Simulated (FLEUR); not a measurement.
# FeNi (Tetrataenite) (P4/mmm) in FLEUR: single point with PBE

Aim: the single point of FeNi (Tetrataenite) with PBE.

All numbers are computed with FLEUR MaX-R8.1 (later development tree); they aren't measurements. Logs are shortened: lines on timing, memory, paths and dates and some standing lists are left out, and cuts for length are marked.

### Step 1. The structure

Symmetry: P4/mmm, No. 123, tetragonal system. The conventional cell has a = 2.533 Å, b = 2.533 Å, c = 3.582 Å, α = 90.00°, β = 90.00°, γ = 90.00°. Ni (site symmetry 4/mmm) has 8 Fe at 2.53 Å and 4 Ni at 2.53 Å as nearest neighbours. Fe (site symmetry 4/mmm) is surrounded by 8 Ni at 2.53 Å and 4 Fe at 2.53 Å.

### Step 2. Single point, PBE, collinear spin, ferromagnetic start

inp.xml

```xml
<?xml version="1.0" encoding="UTF-8" standalone="no"?>
<fleurInput fleurInputVersion="0.39">
   <comment>
      FeNi                                                                                                
   </comment>
   <calculationSetup>
      <cutoffs Kmax="4.56" Gmax="14.1" GmaxXC="14.1" numbands="0"/>
      <scfLoop itmax="60" minDistance="0.00001" maxIterBroyd="15" imix="Anderson" alpha="0.05" precondParam="0.0" spinf="2.0" sdNocoIR="T"/>
      <coreElectrons ctail="T" frcor="F" kcrel="0" coretail_lmax="0"/>
      <xcFunctional name="pbe" relativisticCorrections="F"/>
      <magnetism jspins="2"/>
      <soc l_soc="F" theta="0.0" phi="0.0" spav="F"/>
      <expertModes spex="0" secvar="F"/>
      <geometryOptimization l_f="T" forcealpha="1.0" forcemix="BFGS" epsdisp="0.0005" epsforce="0.0002"/>
      <ldaU l_linMix="F" mixParam="0.05" spinf="1.0"/>
   </calculationSetup>
   <cell>
      <bzIntegration valenceElectrons="34.0" mode="hist" fermiSmearingEnergy="0.00183747">
         <kPointListSelection listName="default-1"/>
         <!-- k-points included here -->
         <xi:include xmlns:xi="http://www.w3.org/2001/XInclude" href="kpts.xml"> </xi:include>
      </bzIntegration>
      <!-- symmetry operations included here -->
      <xi:include xmlns:xi="http://www.w3.org/2001/XInclude" href="sym.xml"> </xi:include>
      <bulkLattice scale="1.0">
         <bravaisMatrix>
            <row-1>    4.7866762736117998     0.0000000000000000     0.0000000000000000</row-1>
            <row-2>    0.0000000000000000     4.7866762736117998     0.0000000000000000</row-2>
            <row-3>    0.0000000000000000     0.0000000000000000     6.7689989783171995</row-3>
         </bravaisMatrix>
      </bulkLattice>
   </cell>
   <atomSpecies>
      <species name="Nickel (Ni1.001" element="Ni" atomicNumber="28">
         <mtSphere radius="2.15" gridPoints="735" logIncrement="0.017"/>
         <atomicCutoffs lmax="9" lnonsphr="7"/>
         <electronConfig flipSpins="F">
            <coreConfig>(1s1/2) (2s1/2) (2p1/2) (2p3/2)</coreConfig>
            <valenceConfig>(3s1/2) (3p1/2) (3p3/2) (4s1/2) (3d3/2) (3d5/2)</valenceConfig>
            <stateOccupation state="(3d3/2)" spinUp="1.6" spinDown="1.6"/>
            <stateOccupation state="(3d5/2)" spinUp="2.9005" spinDown="1.8995"/>
         </electronConfig>
         <energyParameters s="4" p="4" d="3" f="4"/>
         <lo type="SCLO" l="0" n="3" eDeriv="0"/>
         <lo type="SCLO" l="1" n="3" eDeriv="0"/>
         <lo type="SCLO" l="1" n="3" eDeriv="1"/>
         <lo type="SCLO" l="2" n="3" eDeriv="2"/>
         <lo type="SCLO" l="3" n="4" eDeriv="2"/>
      </species>
      <species name="Iron (Fe) 3.000" element="Fe" atomicNumber="26">
         <mtSphere radius="2.15" gridPoints="735" logIncrement="0.017"/>
         <atomicCutoffs lmax="9" lnonsphr="7"/>
         <electronConfig flipSpins="F">
            <coreConfig>(1s1/2) (2s1/2) (2p1/2) (2p3/2)</coreConfig>
            <valenceConfig>(3s1/2) (3p1/2) (3p3/2) (4s1/2) (3d3/2) (3d5/2)</valenceConfig>
            <stateOccupation state="(3d3/2)" spinUp="1.5" spinDown="0.9"/>
            <stateOccupation state="(3d5/2)" spinUp="3.0" spinDown="0.6"/>
         </electronConfig>
         <energyParameters s="4" p="4" d="3" f="4"/>
         <lo type="SCLO" l="0" n="3" eDeriv="0"/>
         <lo type="SCLO" l="1" n="3" eDeriv="0"/>
         <lo type="SCLO" l="1" n="3" eDeriv="1"/>
         <lo type="SCLO" l="2" n="3" eDeriv="2"/>
         <lo type="SCLO" l="3" n="4" eDeriv="2"/>
      </species>
   </atomSpecies>
   <atomGroups>
      <atomGroup species="Nickel (Ni1.001">
         <relPos label="                   1">1.000/2.000 1.000/2.000 1.000/2.000</relPos>
         <force calculate="T" relaxXYZ="TTT"/>
      </atomGroup>
      <atomGroup species="Iron (Fe) 3.000">
         <relPos label="                   2">.0000000000 .0000000000 .0000000000</relPos>
         <force calculate="T" relaxXYZ="TTT"/>
      </atomGroup>
   </atomGroups>
   <output dos="F" band="F" slice="F">
      <checks vchk="F" cdinf="F"/>
      <bandDOS minEnergy="-.5*Htr" maxEnergy="0.5*Htr" sigma="0.015" storeEVData="T"/>
      <vacuumDOS vacdos="F" integ="F" star="F" nstars="0" locx1="0.0" locy1="0.0" locx2="0.0" locy2="0.0" nstm="0" tworkf="0.0"/>
      <unfoldingBand unfoldBand="F" supercellX="1" supercellY="1" supercellZ="1"/>
      <plotting iplot="0" polar="F">
         <plot TwoD="T" vec1="  1.0  0.0  0.0" vec2="  0.0  1.0  0.0" vec3="  0.0  0.0  1.0" zero="  0.0  0.0  0.0" file="plot"/>
      </plotting>
      <chargeDensitySlicing numkpt="0" minEigenval="0.0" maxEigenval="0.0" nnne="0" pallst="F"/>
      <specialOutput eonly="F"/>
      <moessbauerParams electricFieldGradient="T" isomerShift="T" coreHyperfine="T" valenceHyperfine="T"/>
      <magneticCircularDichroism mcd="F" energyLo="-10.0" energyUp="0.0"/>
   </output>
  <!-- We include the file relax.xml here to enable relaxations (see documentation) -->
  <xi:include xmlns:xi="http://www.w3.org/2001/XInclude" href="relax.xml"> <xi:fallback/> </xi:include>
</fleurInput>
```

crystal.txt

```
FeNi
&input cartesian=F /
2.5330000000  0.0000000000  0.0000000000
0.0000000000  2.5330000000  0.0000000000
0.0000000000  0.0000000000  3.5820000000
1.8897261246
1.0 1.0 1.0

2
28 0.5000000000  0.5000000000  0.5000000000 : 1.001
26 0.0000000000  0.0000000000  0.0000000000 : 3.000

&kpt div1=10 div2=10 div3=8 gamma=T /
```

Potentials or basis: all-electron, FLAPW.

Started as:

```sh
inpgen -f crystal.txt -profile fastHighL
# inp.xml edited to the form shown
fleur_MPI
```

What it wrote:

```text
Welcome to FLEUR        (www.flapw.de)
      MaX-Release 8.1          (www.max-centre.eu)

 ========== k-point set info ==========
 Selected k-point list: default-1
 k-point list type: mesh
 10 x 10 x 8
 Number of k points: 105

 ------------Calculation Setup---------------------------
 Number of MPI-tasks      :            1
 Number of PE/node        :            1
 Number of OMP-threads    :            1
 Most efficient MPI parallelization for:
           1           3           5           7          15          21          35         105
 Additional eigenvalue parallelization possible
 Number of basis functions:          330
 Approximate size of matrices (H+S) per k-point:         0.002 GB
 --------------------------------------------------------
 Iteration:     1   Distance:      18.13189248 me/bohr^3
 Iteration:     2   Distance:       8.91582784 me/bohr^3
 Iteration:     3   Distance:       7.50650853 me/bohr^3
 Iteration:     4   Distance:       5.50972955 me/bohr^3
 Iteration:     5   Distance:       4.38726177 me/bohr^3
 Iteration:     6   Distance:       0.99237714 me/bohr^3
 Iteration:     7   Distance:       0.80204064 me/bohr^3
 Iteration:     8   Distance:       0.26623311 me/bohr^3
 Iteration:     9   Distance:       0.25425754 me/bohr^3
 Iteration:    10   Distance:       0.08382954 me/bohr^3
 Iteration:    11   Distance:       0.06662354 me/bohr^3
 Iteration:    12   Distance:       0.03594309 me/bohr^3
 Iteration:    13   Distance:       0.04371140 me/bohr^3
 Iteration:    14   Distance:       0.01039321 me/bohr^3
 Iteration:    15   Distance:       0.00204547 me/bohr^3
 Iteration:    16   Distance:       0.00189023 me/bohr^3
 Iteration:    17   Distance:       0.00166850 me/bohr^3
 Iteration:    18   Distance:       0.00069443 me/bohr^3
 Iteration:    19   Distance:       0.00028412 me/bohr^3
 Iteration:    20   Distance:       0.00005363 me/bohr^3
 Iteration:    21   Distance:       0.00002712 me/bohr^3
 Iteration:    22   Distance:       0.00002327 me/bohr^3
 Iteration:    23   Distance:       0.00000438 me/bohr^3

 ********************************************************************
 Run finished successfully
 Stop message:
   Structural relaxation: Done
 ********************************************************************
```

It took 6.1 min on 1 thread of Arm Neoverse V1, shared host; peak memory 0.09 GiB.

Results:

| Quantity | Value |
| --- | --- |
| Free energy | -76018.9884 eV |
| Band gap on the k mesh | none (metal or under the smearing width) |
| Net moment | 3.31 μB per cell |
| Site moments | Ni +0.70; Fe +2.71 μB |
| Valence electrons inside the program's atomic spheres | Ni 16.75; Fe 14.43 (radii Ni 2.15, Fe 2.15 bohr) |

Levels at points of the mesh, in eV from the Fermi level:
Spin up:
| k point | band 15 | band 16 | band 17 | band 18 | band 19 | band 20 | band 21 | band 22 | band 23 | band 24 |
| --- | --- | --- | --- | --- | --- | --- | --- | --- | --- | --- |
| (0.00, 0.00, 0.00) | -1.61 | -1.48 | -0.72 | -0.50 | -0.50 | 2.27 | 9.00 | 14.15 | 14.15 | 19.02 |
| (0.00, 0.00, 0.50) | -1.75 | -1.75 | -1.62 | -1.62 | -1.19 | -1.02 | 18.36 | 18.36 | 18.63 | 18.63 |
| (0.00, 0.50, 0.00) | -2.11 | -1.75 | -1.51 | -1.44 | 0.64 | 1.17 | 11.16 | 11.19 | 12.05 | 12.91 |
| (0.00, 0.50, 0.50) | -0.84 | -0.74 | -0.66 | -0.65 | -0.41 | -0.34 | 5.42 | 5.91 | 20.75 | 20.88 |
| (0.50, 0.50, 0.00) | -0.73 | -0.50 | -0.50 | -0.21 | 2.30 | 2.30 | 8.80 | 9.20 | 13.64 | 14.19 |
| (0.50, 0.50, 0.50) | -1.75 | -1.61 | -0.73 | -0.21 | 7.52 | 7.52 | 7.55 | 7.55 | 9.52 | 9.75 |
Spin down:
```
           k point  band 13  band 14  band 15  band 16  band 17  band 18  band 19  band 20
(0.00, 0.00, 0.00)    -1.31    -0.86    -0.46     0.40     1.66     1.66     2.08     2.36
(0.00, 0.00, 0.50)    -1.31    -0.93    -0.93    -0.40     0.32     0.88     0.88     2.01
(0.00, 0.50, 0.00)    -1.42    -1.18    -0.90    -0.73     0.84     1.22     1.48     3.42
(0.00, 0.50, 0.50)    -1.23    -0.52    -0.44    -0.27     0.57     1.47     1.62     1.85
(0.50, 0.50, 0.00)     0.39     0.69     1.41     1.41     1.75     2.35     2.35     2.39
(0.50, 0.50, 0.50)    -1.52    -1.52    -0.73     0.39     1.25     2.39     8.06     8.06
```

Core levels (eV from the Fermi level):
```tsv
atom	levels
1 Ni	1s1/2 -8202.6, 2s1/2 -974.0, 2p1/2 -848.5, 2p3/2 -831.0
2 Fe	1s1/2 -6990.4, 2s1/2 -813.1, 2p1/2 -700.1, 2p3/2 -687.6
```
